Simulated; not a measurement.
The system is LaSi3Ir.

```xyz
5
Lattice="-2.1390 2.1390 4.9150 2.1390 -2.1390 4.9150 2.1390 2.1390 -4.9150" Properties=species:S:1:pos:R:3 pbc="T T T"
Ir    0.0000    0.0000    6.4416
La    0.0000    0.0000    0.0000
Si    0.0000    0.0000    4.0421
Si    2.1390    0.0000    2.5705
Si    0.0000    2.1390    2.5705
```

| Quantity | Value |
| --- | --- |
| Program | unnamed code |
| Task | relaxation of cell and atoms |
| Functional | PBE |
| Dispersion | D3(BJ) |
| Potentials or basis | built-in PAW |
| Cutoff | 420 eV (not typed: the program's choice for these potentials) |
| k mesh | 9 × 9 × 9 |
| Occupations | fermi-dirac, width 0.05 eV |
| Spin | no spin polarisation |

At the start: volume 17.99 Å³/atom.

How do energy, volume and symmetry change on relaxing?

It ends after 6 steps and the volume is 17.68 Å³/atom (-1.7 %); space group I4mm (No. 107, to 0.05 Å).

Step by step:
| step | energy change (eV) | largest force (eV/Å) | volume (Å³) |
| --- | --- | --- | --- |
| 1 | 0.0000 | 0.3932 | 89.95 |
| 2 | -0.0158 | 0.1166 | 87.93 |
| 3 | -0.0176 | 0.0391 | 88.35 |
| 4 | -0.0177 | 0.0087 | 88.43 |
| 5 | -0.0178 | 0.0010 | 88.39 |
| 6 | -0.0175 | 0.0010 | 88.39 |

Final structure:
```
CELL_PARAMETERS angstrom
-2.12300 2.12300 4.90262
2.12300 -2.12300 4.90262
2.12300 2.12300 -4.90262
ATOMIC_POSITIONS crystal
Ir 0.65284 0.65284 0.00000
La 0.99959 0.99959 0.00000
Si 0.41098 0.41098 0.00000
Si 0.26305 0.76305 0.50000
Si 0.76305 0.26305 0.50000
```

Caveat: the plane-wave basis is chosen anew once the cell has moved, so the energies of steps on either side of that aren't comparable; pairwise dispersion overbinds metals, which lowers pressure and volume.

The PBE+D3(BJ) cell relaxation behind this (5 atoms in its input) took 57 s of wall time on 2 threads of Intel Xeon Platinum 8259CL (Skylake/Cascade Lake), with a peak memory of 0.56 GiB. The command was `dft run input.yaml --threads 2 --pin off --max-ram 5632MiB --backend cpu --events-out ev --progress --plain --runs-dir out`. The host was shared with other jobs. The program was a development build.
